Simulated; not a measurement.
**MoS$_{2}$: the gap under strain**

MoS$_{2}$, P6_3/mmc, a = 3.149 Å, c = 12.094 Å. The compound has several low-lying forms, and this is one of them. The program: PBE+D3(BJ), PAW, 420 eV, Γ-centred 12×12×4 mesh on 6 atoms, Gaussian smearing 0.02 eV; no spin polarisation. Series: equal strain along all axes, cell held, atoms relaxed; x is the strain in per cent. The gap is sought over the whole zone.

| x (%) | gap y (eV) |
| --- | --- |
| -3.0 | 0.553 |
| -2.0 | 0.637 |
| -1.0 | 0.709 |
| 0.0 | 0.771 |
| 1.0 | 0.824 |
| 2.0 | 0.780 |
| 3.0 | ? |

Task: Fit y = E0 + c1 x + c2 x² to the other rows, give the deformation potential for this strain, and predict the missing gap.

Result: Least squares on the rows shown. y = 0.7715 + 0.03744 x − 0.01279 x². The deformation potential is 100 c1 = 3.74 eV per unit strain of each axis, or a third of that, 1.25 eV, as the usual dE_g/d ln V. The two rows next to zero alone give 5.73 eV per unit strain, the better figure for small strains. With a term in x³ added, the coefficient of x becomes 0.05424, 45 % more, which shows how far this figure hangs on the form. At x = 3.0 the fit asked for gives 0.769 eV. The run gave 0.643 eV, so the fit is 0.126 eV too high, 46 % of the span of the series, against an rms of 0.015 eV on the fitted rows. The row lies outside the fitted range. With a term in x³ added, a fit to the same known rows predicts 0.670 eV, so most of the miss is curvature that the known rows already hold. The records add, with no proof that it causes the miss: this run shares the points of its band edges only with the row at 2.0 %; in the others an edge lies at another point of the zone, so the fit mostly follows another valley.

Semilocal functionals give gaps under the measured ones; changes of the gap mostly carry over better.

Run times: 14 of the runs behind this (inputs of 6 atoms) needed 9.6 to 54 s of wall time each (median 20 s), on one thread of Arm Neoverse V2. Among them: PBE+D3(BJ) single point, 9.6 s; PBE+D3(BJ) relaxation (6 runs), 35 to 54 s each. Launch command: `dft run input.yaml --threads 1 --pin off --max-ram 2560MiB --backend cpu --events-out ev --progress --plain --runs-dir out`. Each time covers all that its run computed. The hosts were shared with other jobs. The program was a development build.
